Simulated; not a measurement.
```yaml
crystal:
  lattice:
    - [1.497459414, 0.8645585958, 6.1904984895]
    - [-1.497459414, 0.8645585958, 6.1904984895]
    - [0.0, -1.7291171915, 6.1904984895]
  atoms:
    - { symbol: Cr, position: [0.5, 0.5, 0.5], spin: 3.0 }
    - { symbol: Ag, position: [0.0, 0.0, 0.0] }
    - { symbol: O, position: [0.1119, 0.1119, 0.1119] }
    - { symbol: O, position: [0.8881, 0.8881, 0.8881] }
basis:
  ecutwfc: 420
  ecutrho_ratio: 4
kpoints:
  mp_grid: { grid: [8, 8, 8] }
hamiltonian:
  xc: pbe
scf:
  occupations: { method: gaussian, width: 0.05 }
output:
  forces: true
  stress: true
  eigenvalues: true
  populations: true
magnetization:
  spin_polarized: true
relax:
  f_tol: 0.03
  max_steps: 60
  cell: { stress_tol: 0.3 }
```

Problem. What does this input ask for?

Solution. It asks for a full relaxation of cell and atoms of CrAgO2 with PBE (scalar-relativistic), a cutoff of 420 eV (density cutoff 4 times that), a Γ-centred 8×8×8 mesh and Gaussian smearing of 0.05 eV, with collinear spin, starting moments 3.00, 0.00, 0.00, 0.00 μB on the atoms in order. Stop at forces under 0.03 eV/Å and stress under 0.3 GPa, or after 60 steps. Forces, stress and eigenvalues are wanted, and also Löwdin populations.

Problem. How large is the problem?

Solution. 45 valence electrons, 927 plane waves at Γ (in the final cell), 12 symmetry operations and 65 irreducible k-points; it took 49 SCF iterations in all.

Launched as:
```sh
dft run input.yaml --threads 4 --pin off --max-ram 7168MiB --backend cpu --events-out ev --progress --plain --runs-dir out
```

Problem. About how long does the run take on 4 threads of Intel(R) Xeon(R) Platinum 8375C CPU @ 2.90GHz (Ice Lake), on a shared host, and how much memory does it need?

Solution. About 23 s, with a peak of 0.53 GiB.

The chain of runs began from a cell as deposited in COD, expanded in volume.
